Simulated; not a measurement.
# CdTe, one cell by several methods

```yaml
crystal:
  lattice:
    - [4.63327, -0.04633, -0.04633]
    - [-2.35676, 4.03569, -0.01696]
    - [-0.07602, -0.07602, 7.60243]
  atoms:
    - { symbol: Cd, position: [0.33333, 0.66667, 0.00036] }
    - { symbol: Cd, position: [0.66667, 0.33333, 0.50036] }
    - { symbol: Te, position: [0.33333, 0.66667, 0.37464] }
    - { symbol: Te, position: [0.66667, 0.33333, 0.87464] }
```

Atoms are numbered in the order listed.

The cell is the one relaxed in the Materials Project (mp-12779), not relaxed further here; entries there can be hypothetical. The listed cell was then made from it by scaling, straining or moving an atom.

Spin–orbit coupling is left out, though it moves levels of the heavy atoms by tenths of an eV or more.

Methods: DFT, PBE, PAW with the program's default frozen-core files, scalar-relativistic; DFT, PBE, all-electron PAW with datasets made for the crystal, scalar-relativistic; DFT, PBE, all-electron LAPW, scalar-relativistic.

For PAW: a Γ-centred 8×8×4 k mesh, Fermi–Dirac smearing of 0.01 eV, cutoff 420 eV, no spin polarisation. The crystal-made all-electron datasets (AE datasets) take a cutoff of 240 eV at this cell. LAPW targets a basis error of 0.5 meV/atom. The runs share mesh, smearing and spin set-up. Plane-wave (PAW) pressures include the program's estimate of the Pulay term.

Stress and pressure are positive in compression.

The change that made this cell: equal xy, yz and zx engineering shear strains of -2 %.

Spin–orbit coupling is left out, which moves gradients at and beside heavy atoms by some per cent and at worst by a factor of two.

| quantity | PAW | AE datasets | LAPW |
| --- | --- | --- | --- |
| pressure (GPa) | 1.00 | 1.01 | 1.01 |
| stress yz (GPa) | 0.34 | 0.34 | 0.34 |
| stress xz (GPa) | 0.34 | 0.34 | 0.34 |
| stress xy (GPa) | 0.54 | 0.54 | 0.54 |
| force on Cd1, x (eV/Å) | 0.164 | 0.165 | 0.165 |
| force on Cd2, y (eV/Å) | 0.068 | 0.068 | 0.068 |
| force on Te3, y (eV/Å) | -0.068 | -0.068 | -0.068 |
| force on Te4, x (eV/Å) | -0.189 | -0.189 | -0.189 |
| band gap (eV) | 0.652 | 0.652 | 0.652 |
| field gradient Vzz at Cd2 (10²¹ V/m²) | 0.97 | 0.98 | – |
| field gradient Vzz at Te3 (10²¹ V/m²) | -2.17 | -2.13 | – |

PAW's pressure differs from the LAPW value by about 0.01 GPa or less. Datasets made for the crystal and LAPW share parts of one code, so their agreement isn't an independent check.

Cost: 3 timed runs behind this (inputs of 4 atoms) took 64 s to 6.1 min of wall time each, on one thread of Intel Xeon Platinum 8488C (Sapphire Rapids). Launch command: `dft run input.yaml --threads 1 --pin off --max-ram 4096MiB --backend cpu --events-out ev --progress --plain --runs-dir out`. The hosts were shared, so the times are rough. The program was a development build.
